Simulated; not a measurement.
**BiF$_{3}$: computed DOS**

```yaml
crystal:
  lattice:
    - [0.00000, 2.89265, 2.89265]
    - [2.89265, 0.00000, 2.89265]
    - [2.89265, 2.89265, 0.00000]
  atoms:
    - { symbol: Bi, position: [0.00000, 0.00000, 0.00000] }
    - { symbol: F, position: [0.50000, 0.50000, 0.50000] }
    - { symbol: F, position: [0.25000, 0.25000, 0.25000] }
    - { symbol: F, position: [0.75000, 0.75000, 0.75000] }
```

The conventional cell has a = 5.785 Å, b = 5.785 Å, c = 5.785 Å, α = 90.00°, β = 90.00°, γ = 90.00°. Bi (atom 1) is surrounded by 8 F at 2.51 Å. F (atom 2) has 8 F at 2.51 Å as nearest neighbours. Around F (atom 3) lie 4 Bi at 2.51 Å and 4 F at 2.51 Å.

Structure: COD 7202529, as refined from experiment and not relaxed.

No spin–orbit coupling, which matters for the heavy atoms here.

Level of theory: DFT, PBE, all-electron LAPW, scalar-relativistic.

Sampling and basis: a Γ-centred 8×8×8 k mesh, Fermi–Dirac smearing of 0.03 eV, basis error target 1 meV/atom, no spin polarisation.

States per eV and cell, averaged over 0.6 eV, from -5.2 to 0.0 eV, with energies (bin centres) from the valence-band top; empty bins are left out. The partial columns, the largest 3 alone, are projections on Löwdin-orthogonalised atomic shells (those that the program's projection atoms carry: the occupied ones and, for some elements, an empty d or f shell; other empty shells have no column), summed over atoms of an element. Weights on diffuse s and p shells depend on that basis and aren't pure angular character.

| E (eV) | total | F 2p | Bi 6p | Bi 6s |
| --- | --- | --- | --- | --- |
| -5.0 | 0.62 | 0.49 | 0.13 | 0.00 |
| -4.4 | 3.49 | 2.83 | 0.61 | 0.00 |
| -3.8 | 4.18 | 3.53 | 0.55 | 0.01 |
| -3.2 | 2.57 | 2.38 | 0.14 | 0.01 |
| -2.6 | 4.67 | 4.55 | 0.06 | 0.01 |
| -2.0 | 2.40 | 2.25 | 0.02 | 0.12 |
| -1.4 | 2.10 | 1.73 | 0.01 | 0.34 |
| -0.8 | 2.91 | 2.70 | 0.14 | 0.04 |
| -0.2 | 7.06 | 6.85 | 0.07 | 0.07 |

(1) Which of the resolved shells contributes most in the top eV of the valence band?

Results:

(1) F 2p, with 96 % of all states there; Bi 6p follows with 2 %.

The run behind this (4 atoms in its input) needed 20 s of wall time on one thread (processor not recorded). The program was a development build.
